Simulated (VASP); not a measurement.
# TlI under changes of volume

One of the cells (37.731 Å³/atom); the others are scaled copies at fixed shape and fractional positions:

```
Tl I
1.0
     4.22580    0.00000    0.00000
     0.00000    4.22580    0.00000
     0.00000    0.00000    4.22580
Tl I
1 1
Direct
  0.00000 0.00000 0.00000
  0.50000 0.50000 0.50000
```

| Quantity | Value |
| --- | --- |
| Program | VASP 6.6.1 |
| Functional | PBE |
| Potentials or basis | VASP PAW PBE potentials, release 64 (Tl_d, I) |
| Cutoff | 520 eV |
| k mesh | 6 × 6 × 6 |
| Occupations | fermi-dirac, width 0.05 eV |
| Spin | no spin polarisation |

| volume (Å³/atom) | energy over the lowest point (meV/atom) | pressure (GPa) | gap on the mesh (eV) |
| --- | --- | --- | --- |
| 34.772 | ? | ? | ? |
| 35.511 | 24.26 | 2.2 | 1.47 |
| 36.251 | 15.21 | 1.7 | 1.55 |
| 37.731 | 3.87 | 0.8 | 1.69 |
| 38.471 | 1.11 | 0.4 | 1.75 |
| 39.211 | 0.00 | 0.0 | 1.81 |

**Question.** What does the run at 34.772 Å³/atom give?

**Answer.** Energy over the lowest point 35.96 meV/atom; pressure 2.8 GPa; gap on the mesh 1.38 eV.

Worked out: A Birch-Murnaghan fit of order 3 (a polynomial in V^(-2/3)) to the other rows has its minimum at 39.38 Å³/atom, just outside them, with B0 = V·E''(V) = 16.6 GPa and B' = 5.1. It gives 35.92 meV/atom at 34.772 Å³/atom, against the run's 35.96, and -dE/dV = 2.8 GPa, against 2.8. A straight line through the other rows of the gap, of slope 3.42 eV per unit of ln V, extrapolates to 1.40 eV, against the run's 1.38.

Energies are extrapolated to zero smearing.

Caveats: spin-orbit coupling is left out, which as a rule narrows the gap of such compounds by several tenths of an eV.

A mesh can miss the band edges.

Run times: 6 timed runs behind this (PBE equation of state; inputs of 2 atoms) took 25 to 27 s of wall time each (median 26 s), on one MPI rank of AMD EPYC 7R13 (Zen 3). Launch command: `mpirun -np 1 vasp_std > vasp.out`. The hosts were shared, so the times are rough.
